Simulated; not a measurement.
**SnPt$_{3}$: enthalpy against pressure**

SnPt$_{3}$, Pm-3m, a = 4.006 Å. The structure is a COD entry; whether it is the stable form wasn't checked. The program: PBEsol, PAW, 420 eV, Γ-centred 10×10×10 mesh on 4 atoms, Gaussian smearing 0.10 eV; no spin polarisation. Cell and atoms are relaxed at each pressure, and no other structure is tried, so the rows at high pressure may lie past a change of phase. y is the enthalpy over the state at zero pressure; there V0 = 16.077 Å³/atom. The pressures are the targets, met within 0.03 GPa.

```tsv
P (GPa)	y (eV/atom)
-3.0	-0.3030
0.0	0.0000
3.0	0.2991
8.0	0.7896
15.0	?
30.0	2.8523
60.0	5.4824
```

Problem. Fit y = c1 P + c2 P² + c3 P³ to the other rows, say what c1 and c2 mean, and predict the missing value.

Solution. Least squares on the rows shown. y = 0.10027 P − 0.00019792 P² + 8.2804×10⁻⁷ P³. Since dH/dP = V, c1 is V0: 0.10027 eV/GPa × 160.2 = 16.063 Å³ against 16.077; c2 = −V0/(2B0) gives B0 = 253 GPa, where a Birch–Murnaghan fit to the volumes of the same runs (not shown) gives 230 GPa: a cubic over this range folds the higher terms into c2. At P = 15.0 the fit asked for gives 1.4623 eV/atom. The run gave 1.4614 eV/atom, so the fit is 0.0009 eV/atom too high, 0.016 % of the span of the series, against an rms of 0.0002 eV/atom on the fitted rows. With a term in P⁴ added, a fit to the same known rows predicts 1.4613 eV/atom, so most of the miss is curvature that the known rows already hold.

The mesh isn't the same in all rows (10×10×10, 12×12×12). Spin–orbit coupling is left out, which can shift energies with elements as heavy as these.

Time and hardware: 7 of the runs behind this (inputs of 4 atoms) took 29 to 69 s of wall time each (median 38 s), on one thread of Arm Neoverse V2 or Intel Xeon at 2.5 GHz (Skylake/Cascade Lake). Among them: PBEsol cell relaxation, 69 s. Launch command: `dft run input.yaml --threads 1 --pin off --max-ram 2560MiB --backend cpu --events-out ev --progress --plain --runs-dir out`. The hosts were shared with other jobs. The program was a development build.
